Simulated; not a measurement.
# GdP (Fm-3m): couplings from the magnetic force theorem

Geometry: a structure from the Materials Project, repeated to hold the magnetic orders; nothing is relaxed.

Settings: PBE, 7×7×5 k mesh, Fermi–Dirac smearing of 0.1 eV. PAW means the program on its default frozen-core files. Site moments are integrated in spheres about the atoms.

The run was typed so:

```yaml
crystal:
  lattice:
    - [0.0, -2.8699375197, 2.8699375197]
    - [0.0, 2.8699375197, 2.8699375197]
    - [-5.7398750394, 0.0, 0.0]
  atoms:
    - { symbol: Gd, position: [0.0, 0.0, 0.0], spin: 6.9 }
    - { symbol: Gd, position: [0.5, 0.5, 0.5], spin: -6.9 }
    - { symbol: P, position: [0.0, 0.0, 0.5] }
    - { symbol: P, position: [0.5, 0.5, 0.0] }
magnetization:
  spin_polarized: true
kpoints:
  mp_grid: { grid: [7, 7, 5] }
scf:
  occupations: { method: fermi_dirac, width: 0.1 }
  lower_state_search: "off"
hamiltonian:
  xc: pbe
  pseudopotentials: { kind: paw }
output:
  eigenvalues: false
  eigenstates:
    nscf_kmesh: { grid: [7, 7, 5] }
    top_band: c66
    exchange_couplings: { magnetic: [{ species: Gd }] }
```

Command: `dft run input.yaml --threads 2 --pin off --max-ram 6144MiB --backend cpu --events-out ev --progress --plain --runs-dir out`

Site moments (μB): Gd1 6.92, Gd2 -6.92, P3 0.03, P4 -0.03. Cell moment 0.00 μB.

Couplings come from the force theorem (directions of the magnetic atoms constrained, all else relaxed) on a 7×7×5 mesh, with E = −Σ J e_i·e_j over ordered pairs of unit vectors, so positive J favours parallel moments.

```tsv
pair	count	J PAW (meV)
Gd1–Gd at 4.06 Å, set 1	4	+0.36
Gd1–Gd at 4.06 Å, set 2	8	+0.34
Gd1–Gd at 5.74 Å, set 1	4	0.00
Gd1–Gd at 5.74 Å, set 2	2	-0.03
Gd1–Gd at 7.03 Å	24	-0.01
Gd1–Gd at 8.12 Å, set 1	4	+0.05
Gd1–Gd at 8.12 Å, set 2	8	+0.06
Gd1–Gd at 9.08 Å	24	+0.02
Gd1–Gd at 9.94 Å	8	0.00
Gd1–Gd at 10.74 Å, set 1	32	-0.01
Gd1–Gd at 10.74 Å, set 2	16	0.00
Gd1–Gd at 11.48 Å, set 1	4	+0.01
Gd1–Gd at 11.48 Å, set 2	2	+0.02
Gd1–Gd at 12.18 Å, set 1	12	0.00
Gd1–Gd at 12.18 Å, set 2	16	-0.01
Gd1–Gd at 12.18 Å, set 3	8	+0.01
```

Pairs at one distance with different couplings are listed as sets.

The program reports that this state isn't the lowest of its own couplings. The gain of the softest rotation is smaller than what its band sum leaves out of a whole turn, though, so more bands could change its sign.

The couplings come from one mesh, and their convergence in k wasn't tested.

Without U a semilocal functional puts the f levels too near the Fermi level, which can change moments and the order of magnetic states; site and cell moments are spin moments. The runs typed with the search for lower states off end where their start leads. Spin–orbit coupling is left out although heavy atoms are present. With open f shells a run can end in a state that isn't the lowest. None of this fixes the real material's magnetic order: only patterns that fit the cell were computed, without spin fluctuations and on one mesh and smearing, with a functional that can overstate moments.

Cost: a run of the calculation behind this (4 atoms in its input) took 3.2 min of wall time on 2 threads of Arm Neoverse V2, with a peak memory of 2.8 GiB. The host was shared, so the time is rough. The program was a development build.
